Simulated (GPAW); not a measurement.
Al:

```
CELL_PARAMETERS angstrom
2.82708 0.00000 0.00000
-1.41354 2.44832 0.00000
0.00000 0.00000 9.18599
ATOMIC_POSITIONS crystal
Al 0.66667 0.33333 0.75000
Al 0.00000 0.00000 0.50000
Al 0.33333 0.66667 0.25000
Al 0.00000 0.00000 0.00000
```

This isn't the form of Al at room conditions, which is fcc.

| Quantity | Value |
| --- | --- |
| Program | GPAW 26.7.0 |
| Task | relaxation of cell and atoms |
| Functional | PBEsol |
| Potentials or basis | PAW data sets generated in the run's folder for this functional |
| Cutoff | 600 eV |
| Basis | pw |
| k mesh | 9 × 9 × 3 |
| Occupations | fermi-dirac, width 0.05 eV |
| Spin | no spin polarisation |

At the start: pressure 1.8 GPa; volume 15.90 Å³/atom.

Q: How do energy, volume and symmetry change on relaxing?

A: Over 6 steps the energy falls by 5.0 meV/atom and the volume is 16.25 Å³/atom (+2.2 %); space group P6_3/mmc (No. 194, to 0.05 Å).

Step by step:
```
step  energy change (eV)  largest force (eV/Å)  pressure (GPa)  volume (Å³)
   1              0.0000                0.0000            1.78        63.58
   2             -0.0025                0.0000            1.61        63.70
   3             -0.0193                0.0000           -0.49        65.39
   4             -0.0194                0.0000           -0.26        65.20
   5             -0.0195                0.0000           -0.22        65.16
   6             -0.0199                0.0000            0.02        64.98
```

Final structure:
```yaml
crystal:
  lattice:
    - [2.82826, 0.00000, 0.00000]
    - [-1.41413, 2.44935, 0.00000]
    - [0.00000, 0.00000, 9.38056]
  atoms:
    - { symbol: Al, position: [0.66667, 0.33333, 0.75000] }
    - { symbol: Al, position: [0.00000, 0.00000, 0.50000] }
    - { symbol: Al, position: [0.33333, 0.66667, 0.25000] }
    - { symbol: Al, position: [0.00000, 0.00000, 0.00000] }
```

Caveat: the real-space grid changes only in steps as the cell moves.

Cost: the PBEsol cell relaxation behind this (4 atoms in its input) took 59 s on one thread of Intel Xeon Platinum 8488C (Sapphire Rapids). The host was shared, so the time is rough.
